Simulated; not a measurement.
# RbLiS: a relaxation, part 2 of 2

Aim: relax the cell and atoms of RbLiS.

DFT PBEsol, scalar-relativistic, plane waves, PAW. The steps go on from the part before.

**4. Changing settings: mp_grid.grid [2, 2, 1], xc rpbe, accuracy medium, ecutwfc left out**

Input file input.yaml:

```yaml
crystal:
  lattice:
    - [4.3634376938, 0.0, 0.0]
    - [0.0, 4.3634376938, 0.0]
    - [0.0, 0.0, 7.1942385252]
  atoms:
    - { symbol: Rb, position: [0.0, 0.5, 0.6602459682] }
    - { symbol: Rb, position: [0.5, 0.0, 0.3397540318] }
    - { symbol: Li, position: [0.0, 0.0, 0.0] }
    - { symbol: Li, position: [0.5, 0.5, 0.0] }
    - { symbol: S, position: [0.0, 0.5, 0.1767379974] }
    - { symbol: S, position: [0.5, 0.0, 0.8232620026] }
kpoints:
  mp_grid: { grid: [2, 2, 1] }
hamiltonian:
  xc: rpbe
scf:
  occupations: { method: gaussian, width: 0.02 }
output:
  forces: true
  eigenvalues: true
  stress: true
accuracy: medium
```

Command:

```
> dft run input.yaml --threads 4 --pin off --max-ram 9216MiB --backend cpu --events-out ev --progress --plain --runs-dir out
```

Log, cut to the lines that bear on the results:

```text
Warning: RAYON_NUM_THREADS=4 ignored (pool sized by the plan → 4); use --threads N
[...]
Pseudopotentials: kind: paw
Pseudopotential: Rb, paw, valence charge 9, recommended cutoff 420 eV (normal), Rb.paw
Pseudopotential: Li, paw, valence charge 3, recommended cutoff 420 eV (normal), Li.paw
Pseudopotential: S, paw, valence charge 6, recommended cutoff 420 eV (normal), S.paw
Functional definition: RPBE
[...]
Crystal: 6 atoms, lattice volume = 136.975 Å³
Basis set: ecut = 420 eV, 2641 PW (Γ), exchange–correlation on 60×60×100 points (8 copies of the dense FFT grid, shifted against one another)
Bands: 24, of which v1, the nominal top of the filled ones, is band 18 counted from 1 (17 counted from 0)
Symmetry: 16 space group operations
Space group: P4/nmm (ITA 129), of the structure as read, at distance tolerance 5.2e-5 Å
k-points: 3 of 4
[...]
SCF iter   1: F=—  HF=-8776.466194 eV  |F-HF|=—  |Δ(HF+E_count)|=         —  Δρ=4.47e-3  dr2=4.88e-2  ethr=1.77e-3  ⟨swp⟩=10.3  Hψ=405  notcnv=0
[...]
SCF iter   7: F=-8776.460923 eV  HF=-8776.460923 eV  |F-HF|=1.93e-8  |Δ(HF+E_count)|=   3.63e-7  Δρ=1.69e-6  dr2=3.76e-9  ethr=2.78e-10  ⟨swp⟩=8.0  Hψ=315  notcnv=0
[...]
SCF converged after 7 iterations
Free energy (F): -8776.460923 eV
[...]
E sigma→0 (E₀):  -8776.460923 eV
Fermi energy:    6.166796 eV
[...]
--- Forces (eV/Å), atoms counted from 1 ---
  atom   1  Rb     0.00000000    -0.00000000    -0.04902956
  atom   2  Rb    -0.00000000     0.00000000     0.04902956
  atom   3  Li    -0.00000000    -0.00000000    -0.00000000
  atom   4  Li    -0.00000000    -0.00000000     0.00000000
  atom   5  S      0.00000000     0.00000000    -0.10006565
  atom   6  S      0.00000000     0.00000000     0.10006565
[...]
--- Stress (GPa, compression-positive) ---
        3.023666       0.000000       0.000000
        0.000000       3.023666       0.000000
        0.000000       0.000000       6.751470
  P = ⅓ Tr σ = 4.2663 GPa (42.663 kbar)
--- Band table (eV) ---
[... band rows left out ...]
[...]
```

Run time: 0.5 s. Hardware: 4 threads of Intel Xeon Platinum 8488C (Sapphire Rapids), shared host; peak memory 0.39 GiB.

```csv
run,ending,energy change,pressure (GPa),gap (eV),force (eV/Å),cycles,time
step 3,converged,-,0.0,2.87,0.00,-,7.7 s
variant,converged,not comparable,4.3,3.27,0.10,7,0.5 s
```

A change of functional puts the total energy on another scale; the pressure goes from 0.0 to 4.3 GPa, the gap on the mesh goes from 2.87 to 3.27 eV and the largest force goes from 0.00 to 0.10 eV/Å. The k-point mesh and accuracy level changed too.

**5. Outcome**

What follows sums up all 2 parts. Changes of volume or cell count from the first structure of part 1.

```
                                                                                            quantity                                                                                            value
                                                                                        relaxed cell                        a = 4.363 Å, b = 4.363 Å, c = 7.194 Å, α = 90.00°, β = 90.00°, γ = 90.00°
                                                                                space group (0.01 Å)                                                                                 P4/nmm (No. 129)
                                                                                              volume                                                                                    22.83 Å³/atom
                             formation energy (elements from runs with the same settings, not shown)                                                                                    -1.23 eV/atom
                                                                                     gap on the mesh                                                                                          2.87 eV
step 4, run with mp_grid.grid [2, 2, 1], xc rpbe, accuracy medium, ecutwfc left out (against step 3)  converged; the pressure goes from 0.0 to 4.3 GPa; the gap on the mesh goes from 2.87 to 3.27 eV
```

The relaxed volume is 3.5 % smaller than at the start. That is more than thermal expansion of the reported cell explains.

The gaps are Kohn-Sham values of a semilocal functional, not quasiparticle or optical gaps. Such gaps usually fall short of the measured ones.
